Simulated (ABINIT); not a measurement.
Runs of ABINIT 10.8.3 (patched build) on Cu3N. Symmetry: Pm-3m, No. 221, cubic system. Conventional cell: a = 3.807 Å, b = 3.807 Å, c = 3.807 Å, α = 90.00°, β = 90.00°, γ = 90.00°. Around Cu (site symmetry 4/mmm) lie 2 N at 1.90 Å. N (site symmetry m-3m) is surrounded by 6 Cu at 1.90 Å. 

| task | level | potentials or basis | k mesh | mesh quality | gap on the mesh (eV) |
| --- | --- | --- | --- | --- | --- |
| band structure | LDA | JTH PAW LDA v2.0 | 7 × 7 × 7 | not flagged | 0.98 |
| band structure | AM05 | JTH PAW PBE v2.0 | 7 × 7 × 7 | not flagged | (a) |
| single point | LDA | JTH PAW LDA v2.0 | 9 × 9 × 9 | not flagged | 0.72 |
| single point | PBEsol | JTH PAW PBE v2.0 | 3 × 3 × 3 | coarse | (b) |
| single point | LDA | JTH PAW LDA v2.0 | 4 × 4 × 4 | not flagged | 0.15 |

Alike in all rows: no spin polarisation; cell as given; cutoff (eV) 680; smearing fermi-dirac 0.05 eV.

Question: Fill in the values left out.

Answer: (a) 0.96; (b) 1.60.

Caveats: some runs use coarse meshes; an odd mesh through Γ misses points on the zone boundary, where band edges often lie (some runs).

Runs at the PBE level aren't shown here.

Wall times with 4 atoms in the input: PBEsol single point, 35 s; LDA single point (2 runs), 39 s to 2.7 min each; AM05 band structure, 3.1 min; LDA band structure, 3.3 min. They ran on one thread of Arm Neoverse V1. Launch command: `abinit run.abi > log 2>&1`. This isn't a like-for-like benchmark. The hosts were shared with other jobs, which can slow a run.
